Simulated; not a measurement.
Space group I4/mmm (No. 139). a = 3.755 Å, b = 3.755 Å, c = 12.527 Å, α = 90.00°, β = 90.00°, γ = 90.00°
```csv
atom,site,symmetry,x,y,z
Tl,2a,4/mmm,0.0000,0.0000,0.0000
Ni,4d,-4m2,0.0000,0.5000,0.2500
S,4e,4mm,0.0000,0.0000,0.3468
```

Equation of state of this TlNi$_{2}$S$_{2}$ structure (not necessarily the ground state), with shape and atoms relaxed at each volume where symmetry leaves them free. It has no gap at any of these volumes. Computed with an electronic-structure code, DFT PBE+D3(BJ), scalar-relativistic, plane waves, PAW.

Plane waves to 420 eV, a k mesh through Γ of 14×14×14 on the computed 5-atom cell and Gaussian smearing (0.10 eV); no spin polarisation.

```tsv
V (Å³/atom)	E − E(largest V) (meV/atom)	P (GPa)
16.072	20.33	6.49
16.601	3.17	3.99
17.131	-6.27	1.83
17.661	-9.14	0.01
18.191	-6.58	-1.44
18.721	0.00	-2.20
```

Q: Fit a third-order Birch–Murnaghan equation to E(V).

A: V0 = 17.67 Å³/atom, B0 = 53 GPa, B0' = 5.8.

Spin-orbit coupling is left out, which matters for the bands of heavy elements. Spin polarisation was left out, and a magnetic state may lie lower. An atom lies near a switch of its D3 coefficient C6 between reference coordination numbers, so the dispersion energy changes steeply there and can make or shift the minimum.

Cost: 6 runs of about 20 core-minutes in all, on Arm Neoverse V1 (shared hosts).